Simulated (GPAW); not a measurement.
TiTeSe, 3 atoms in the cell. The structure is trigonal, space group P3m1 (No. 156). Conventional cell: a = 3.685 Å, b = 3.685 Å, c = 6.635 Å, α = 90.00°, β = 90.00°, γ = 120.00°. Te (site symmetry 3m) is surrounded by 3 Ti at 2.79 Å. Se (site symmetry 3m) is surrounded by 3 Ti at 2.54 Å. Ti (site symmetry 3m) is surrounded by 3 Se at 2.54 Å and 3 Te at 2.79 Å. The cell comes from a database or a generator and needn't be the stable form of this composition.

```yaml
Program: GPAW 26.7.0
Task: relaxation of cell and atoms
Functional: PBEsol
Potentials_or_basis: PAW data sets generated in the run's folder for this functional
Cutoff: 600 eV
Basis: pw
k_mesh: 6 × 6 × 3
Occupations: fermi-dirac, width 0.05 eV
Spin: no spin polarisation
Target_pressure: 5 GPa
Maxiter: 150
Optimizer: BFGS
Fmax: 0.02 eV/Å
Max_steps: 60
Target_pressure: 5 GPa
Convergence: density=1e-05 forces=0.0001
```

Potentials or basis: PAW data sets generated in the run's folder for this functional, pw.

Launch:

```console
$ gpaw-setup -f PBEsol Se Te Ti
$ OMP_NUM_THREADS=1 python run.py
```

Hardware: 1 thread of Arm Neoverse V2 (shared host).

**Question.** How long does it take, and how much memory?

**Answer.** Run time: 3.3 min on 1 thread of Arm Neoverse V2, with other jobs on the host, peak memory 0.27 GiB. Counts: scf iterations 174, plane waves 2630, bands 24, k points 17, ion steps 14.
